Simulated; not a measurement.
# LiPd: bands on a fine mesh, and optics, part 2 of 2

Aim: levels on a fine mesh, and what follows from them: optical spectra of independent particles, band edges or the Fermi surface. Runs: cell and atoms relaxed (PAW); reference run (PAW and LAPW).

DFT LDA. The steps go on from the part before.

**5. Reference run, fine mesh, LAPW**

File input.yaml:

```yaml
crystal:
  lattice:
    - [2.70904432712, 0.0, 0.0]
    - [-1.35452216356, 2.34610120726, 0.0]
    - [0.0, 0.0, 4.07802404905]
  atoms:
    - { symbol: Li, position: [0.0, 0.0, 0.0] }
    - { symbol: Pd, position: [0.333333333333, 0.666666666667, 0.5] }
kpoints:
  mp_grid: { grid: [14, 14, 8] }
scf:
  occupations: { method: fermi_dirac, width: 0.1 }
hamiltonian:
  xc: lda
  pseudopotentials: { kind: all_electron, lapw: { basis_error: 0.001 } }
output:
  forces: true
  stress: true
  eigenvalues: true
  eigenstates:
    nscf_kmesh: { grid: [24, 24, 16] }
    de_dk: true
    e_range: [-14, 14]
  optics:
    e_range: [0, 20]
    de: 0.2
    sigma: 0.1
    bands: { spectra_wanted_up_to: 20 }
    nscf_kmesh: { grid: [24, 24, 16] }
    drude_damping: 0.1
checkpoint:
  write: ck
  write_wavefunctions: false
```

Command:

```sh
$ dft run input.yaml --threads 1 --pin off --max-ram 3072MiB --backend cpu --events-out ev --progress --plain --runs-dir out
```

The program printed:

```text
LAPW: plane waves up to 8.509 Å⁻¹, error target 1.0e-3 eV per atom; small_component_spin mean_spin; Li in spheres of 1.215 Å, 3 of its electrons in bands, Dirac shells []; Pd in spheres of 1.355 Å, 28 of its electrons in bands, Dirac shells [] (how accurate: hamiltonian.pseudopotentials.lapw.basis_error, Limitations)
Engine: dft
Pseudopotentials: kind: all_electron
Pseudopotential: Li, LAPW, valence charge 3, lapw/all_electron/scalar/gaussian/Li, Koelling and Harmon's equation, gaussian nucleus
Pseudopotential: Pd, LAPW, valence charge 28, lapw/all_electron/scalar/gaussian/Pd, Koelling and Harmon's equation, gaussian nucleus
Functional definition: SPW92
  exchange = slater_x
  correlation = pw_c
Crystal: 2 atoms, lattice volume = 25.919 Å³
Basis set: ecut = 275.8553223751677 eV, 287 PW (Γ), exchange–correlation at level 2
Bands: 20, of which v1, the nominal top of the filled ones, is band 16 counted from 1 (15 counted from 0)
Symmetry: 12 space group operations
Space group: P-6m2 (ITA 187), of the structure as read, at distance tolerance 3.0e-5 Å
k-points: 120 of 1568 (time reversal used)
Non-local potential: Li, projectors of the file, none
Non-local potential: Pd, projectors of the file, none
Initial density: superposition of atomic densities (chi_scale 0.1, normalization cell, long waves kept (reshape's long-wave potential 0.00 eV rms))
Initial wavefunctions: plane waves of lowest kinetic energy (no species holds an atomic orbital)
Functional: x = slater, c = lda
iter 1 solved again at ethr=1.74e-2 eV; its pass at ethr=1.00e-1 eV (dr2=5.38e0 eV) is discarded
SCF iter   1: F=—  HF=-137384.016148 eV  |F-HF|=—  |Δ(HF+E_count)|=         —  Δρ=9.59e-2  dr2=5.39e0  ethr=1.74e-2  ⟨swp⟩=2.0  Hψ=15300  notcnv=0
preconditioner: auto → none  [metal: Δε(μ)=0.069 eV  Ē_g=9.416 eV  σ=0.100 eV  W_gap=0.17  n_scr=8 (ndim 8)  ℏωp=24.2 eV  f_vac=0.000  D(μ)=0.72/eV (n_scr^D=2)  sad-step TF]
SCF iter   2: F=—  HF=-137383.520490 eV  |F-HF|=—  |Δ(HF+E_count)|=   4.96e-1  Δρ=4.14e-2  dr2=7.97e-1  ethr=1.74e-2  ⟨swp⟩=3.0  Hψ=6752  notcnv=0
iter 3 solved again at ethr=2.21e-4 eV; its pass at ethr=2.57e-3 eV (dr2=6.87e-2 eV) is discarded
SCF iter   3: F=—  HF=-137381.153080 eV  |F-HF|=—  |Δ(HF+E_count)|=    2.37e0  Δρ=9.05e-3  dr2=6.87e-2  ethr=2.21e-4  ⟨swp⟩=2.0  Hψ=11858  notcnv=0
SCF iter   4: F=—  HF=-137381.100660 eV  |F-HF|=—  |Δ(HF+E_count)|=         —  Δρ=4.51e-3  dr2=5.91e-3  ethr=2.21e-4  ⟨swp⟩=2.0  Hψ=6788  notcnv=0
the basis was enlarged: its passes take 88.0 KiB over the memory plan, 1 of 1 planned eigensolver slots
SCF iter   5: F=—  HF=-137381.098074 eV  |F-HF|=—  |Δ(HF+E_count)|=   2.59e-3  Δρ=5.47e-4  dr2=9.13e-5  ethr=1.91e-5  ⟨swp⟩=2.1  Hψ=6600  notcnv=0
SCF iter   6: F=—  HF=-137381.097918 eV  |F-HF|=—  |Δ(HF+E_count)|=   1.56e-4  Δρ=1.25e-4  dr2=8.95e-6  ethr=2.95e-7  ⟨swp⟩=2.8  Hψ=6720  notcnv=0
SCF iter   7: F=—  HF=-137381.097915 eV  |F-HF|=—  |Δ(HF+E_count)|=   2.80e-6  Δρ=3.43e-5  dr2=5.74e-7  ethr=2.89e-8  ⟨swp⟩=2.1  Hψ=6593  notcnv=0
SCF iter   8: F=—  HF=-137381.097915 eV  |F-HF|=—  |Δ(HF+E_count)|=   2.92e-7  Δρ=5.14e-6  dr2=2.00e-8  ethr=1.85e-9  ⟨swp⟩=2.0  Hψ=6586  notcnv=0
SCF iter   9: F=—  HF=-137381.097915 eV  |F-HF|=—  |Δ(HF+E_count)|=   5.76e-9  Δρ=5.74e-7  dr2=2.67e-10  ethr=6.46e-11  ⟨swp⟩=2.1  Hψ=6596  notcnv=0
SCF iter  10: F=—  HF=-137381.097915 eV  |F-HF|=—  |Δ(HF+E_count)|=  5.82e-11  Δρ=1.30e-7  dr2=9.65e-12  ethr=3.94e-12 (applied; sched 1.00e-12)  ⟨swp⟩=2.1  Hψ=6598  notcnv=0
SCF iter  11: F=-137381.097915 eV  HF=-137381.097915 eV  |F-HF|=5.82e-11  |Δ(HF+E_count)|=  5.82e-11  Δρ=2.56e-9  dr2=1.33e-15  ethr=3.87e-12 (applied; sched 1.00e-12)  ⟨swp⟩=2.0  Hψ=6586  notcnv=0
SCF 1 converged in 11 iterations: F = -137381.097915 eV  dr2 = 1.33e-15
NSCF: frozen V_eff on 549 k-points
NSCF: frozen V_eff on 549 k-points
SCF converged after 11 iterations
Free energy (F): -137381.097915 eV
Harris-Foulkes:  -137381.097915 eV  (|F-HF|=5.82e-11)
Internal energy: -137381.081906 eV  (E = F + TS)
E sigma→0 (E₀):  -137381.089910 eV
Entropy (-TS):   -0.016009 eV (-8.005 meV/atom)
Fermi energy:    13.444816 eV
--- Per-component energies (eV) ---
  E_band       = -3418.052048
  E_kinetic    = 143323.110049
  E_xc         = -3841.646016
  E_electrostatic = -276862.545939  (all electrons and nuclei)
  E_smearing   = -0.016009  (= −TS)
  E_closure    = 0.000000  (closes the sum)
  E_atoms      = -137373.094407  (free atoms, spherical and without spin; not in F)
  Σ components = -137381.097915   (vs F -137381.097915, Δ=0.00e0)
  Basis errors (estimates in eV, not in F): energy 1.8e-4 per atom: plane waves 1.2e-4 (6.3e-5 summed), levels above the bands 1.8e-53, relativity 2.3e-9, radial functions 5.7e-5, core shells 9.2e-8; eigenvalues (radial functions only) 2.3e-6; not estimated: angular momenta, meshes, grids; target (lapw.basis_error) 1.0e-3; muffin-tin radii Li 1.215 Å, Pd 1.355 Å
--- Forces (eV/Å), atoms counted from 1 ---
  atom   1  Li     0.00000000    -0.00000000     0.00000000
  atom   2  Pd    -0.00000000     0.00000000     0.00000000
  max |Σ_I F_I| component: 4.63e-18 eV/Å
--- Stress (GPa, compression-positive) ---
       -0.000975      -0.000000       0.000000
       -0.000000      -0.000975       0.000000
        0.000000       0.000000       0.030306
  P = ⅓ Tr σ = 0.0095 GPa (0.095 kbar)
--- Band table (eV; the first three rows and the last of 120) ---
  k-point 0: bands = ["-311.2743", "-311.2541", "-311.2541", "-311.2506", "-311.2506", "-70.6477", "-36.4251", "-36.2631", "-36.2631", "-31.1530", "7.1417", "9.2477", "10.6208", "10.6208", "12.3294", "12.3294", "14.4668", "21.4539", "30.2809", "30.2809"]
  k-point 1: bands = ["-311.2743", "-311.2541", "-311.2541", "-311.2506", "-311.2506", "-70.6477", "-36.4259", "-36.2631", "-36.2631", "-31.1520", "7.1899", "9.3264", "10.6230", "10.6230", "12.3213", "12.3213", "14.0286", "22.0746", "30.2890", "30.2890"]
  k-point 2: bands = ["-311.2743", "-311.2541", "-311.2541", "-311.2506", "-311.2506", "-70.6477", "-36.4278", "-36.2631", "-36.2631", "-31.1496", "7.3033", "9.5864", "10.6283", "10.6283", "12.3016", "12.3016", "13.0445", "23.5964", "30.2717", "30.2717"]
  k-point 119: bands = ["-311.2743", "-311.2541", "-311.2541", "-311.2506", "-311.2506", "-70.5963", "-36.5553", "-36.4983", "-36.3696", "-31.0926", "9.7633", "10.0220", "10.3778", "10.7735", "11.6899", "16.2594", "19.2615", "19.2771", "20.7103", "22.0752"]
--- Fermi surface from the table of eigenstates, both spin states counted (twice the sheets' area in a run without spin) ---
  How far the three rows differ hints at the mesh's error and does not bound it.
  reading                E - E_F (eV)   area (Å⁻²)  resistivity times mean free path along x, y, z (Ω·m²), under one mean free path over the surface
  by tetrahedra               -0.0253       30.772  7.3620e-16  7.3620e-16  3.2998e-15
  by the states' slopes       -0.0147       30.850  7.3891e-16  7.3891e-16  3.1187e-15
  on every second point        0.0083       26.131  8.8348e-16  8.8348e-16  3.3284e-15
```

Wall time 3.6 min (1 thread of Arm Neoverse V1, shared host); peak memory 0.59 GiB.

Dielectric function (mesh 24×24×16, lines of 0.1 eV; the Drude term is formed anew from the plasma energy of the Fermi-surface sheets, so it departs from the program's file; smoothed further over energy, so single values depart from the program's file; independent particles, no excitons); n, R and the loss function are for light polarised along x:

```csv
E (eV),Re εxx,Im εxx,Re εzz,Im εzz,n,R,loss
1.0,-55.69,23.36,3.33,5.00,1.53,0.905,0.006
1.8,-14.74,10.03,12.08,4.90,1.24,0.767,0.032
2.6,-6.27,7.30,14.64,17.25,1.30,0.608,0.079
3.4,-3.49,6.06,-0.41,18.44,1.32,0.503,0.124
4.2,-2.69,5.12,-4.06,9.67,1.24,0.464,0.153
5.0,-2.31,4.00,-3.43,5.72,1.07,0.447,0.188
5.8,-1.73,2.73,-2.14,3.83,0.87,0.419,0.261
6.6,-0.86,1.77,-1.54,2.39,0.74,0.333,0.456
7.4,-0.15,1.34,-0.14,1.59,0.78,0.205,0.737
8.2,0.63,1.37,0.60,1.73,1.03,0.097,0.603
9.0,0.93,1.80,0.65,2.15,1.22,0.109,0.438
9.8,0.68,1.78,0.44,1.74,1.14,0.122,0.489
10.6,0.81,1.61,0.85,1.60,1.14,0.102,0.498
11.4,0.88,1.67,0.88,1.60,1.18,0.102,0.468
12.2,0.78,1.51,1.08,1.34,1.11,0.096,0.524
13.0,0.78,1.39,1.63,1.69,1.09,0.087,0.547
13.8,0.96,1.22,1.17,2.35,1.12,0.065,0.507
14.6,1.16,1.37,0.66,2.01,1.21,0.070,0.427
15.4,0.98,1.35,0.70,2.05,1.15,0.074,0.485
16.2,1.29,1.35,0.24,1.72,1.26,0.066,0.388
17.0,1.22,1.49,0.35,1.28,1.25,0.077,0.402
17.8,1.35,1.83,0.56,1.24,1.35,0.097,0.354
18.6,0.72,2.07,0.54,1.12,1.21,0.139,0.431
19.4,0.67,1.70,0.76,1.08,1.12,0.117,0.510
```

Sheets of the Fermi surface:

```csv
spin,band,filled share of the zone,states (1/eV/cell),mean speed (10⁶ m/s),area (1/Å²)
both,15,0.991,0.238,0.25,1.89
both,16,0.465,0.323,1.01,10.30
both,17,0.044,0.139,0.67,2.93
```

**6. Side by side**

| run | mesh | states at the Fermi level (1/eV/atom) | plasma energy x, y, z (eV) | mean speed (10⁶ m/s) |
| --- | --- | --- | --- | --- |
| reference run, PAW | 24×24×16 | 0.35 | 7.56, 7.56, 3.51 | 0.68 |
| reference run, LAPW | 24×24×16 | 0.35 | 7.57, 7.57, 3.51 | 0.69 |

**7. Summary of results**

The summary covers parts 1 to 2.

| quantity | value |
| --- | --- |
| states at the Fermi level (PAW) | 0.35 per eV and atom |
| bare Sommerfeld coefficient | 0.83 mJ/(K² mol of atoms) |
| plasma energy (x, y, z) | 7.6, 7.6, 3.5 eV |
| peak of the loss function along x | 7.5 eV |

It is a metal with 3 bands crossing the Fermi level, 0.35 states per eV and atom there and a mean speed of 0.68 × 10⁶ m/s. These are bare band values on this mesh, without coupling to phonons. The spectra hold no excitons and no local fields. Cautions: frozen-core PAW files fitted under PBE, their cores solved anew for the functional of the run; these sums move with the mesh, by several per cent and more for small sheets.
